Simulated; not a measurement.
Runs of the program on Si. It takes space group P6/mmm (No. 191, hexagonal). The conventional cell has a = 2.621 Å, b = 2.621 Å, c = 2.466 Å, α = 90.00°, β = 90.00°, γ = 120.00°. Si (site symmetry 6/mmm) has 8 Si at 2.47 to 2.62 Å as nearest neighbours. This isn't the form of Si at room conditions, which is diamond.

| task | level | cutoff (eV) | points for each segment of the path | gap on the mesh (eV) | pressure (GPa) | V0 of scaled cells (Å³/atom) | B0 (GPa) |
| --- | --- | --- | --- | --- | --- | --- | --- |
| equation of state | r2SCAN | 500 | - | - | - | 14.91 | (b) |
| equation of state | LDA | 420 | - | - | - | 14.54 | 118 |
| band structure | LDA | 420 | 14 | none | (a) | - | - |
| band structure | r2SCAN | 500 | 14 | none | 1.9 | - | - |

Alike in all rows: potentials or basis built-in PAW; no spin polarisation; cell as given; k mesh 12 × 12 × 11; smearing fermi-dirac 0.05 eV.

**Question.** Fill in the values left out.

**Answer.** (a) -1.0; (b) 114.

Caveats: the cell was scaled at fixed shape and fractional positions, which overstates the stiffness of a crystal with free parameters, most of all of layers and chains (some runs); the PAW data sets come from PBE, with cores solved anew for the run's functional, which leaves a small shift of forces and pressure (some runs); the PAW data sets were made with another functional, which shifts forces and pressure a little (some runs).

A gap of «none» marks a metal or a gap under the smearing width.

Wall times: LDA band structure, 1.5 s on one thread; r2SCAN band structure, 2 s on 2 threads; LDA equation of state, 5.5 s on 2 threads; r2SCAN equation of state, 10 s on one thread. They ran on Intel Xeon Platinum 8259CL (Skylake/Cascade Lake) or Intel Xeon at 2.3 GHz. The times give a sense of scale, and aren't a controlled comparison. The hosts were shared, and the program was a development build.
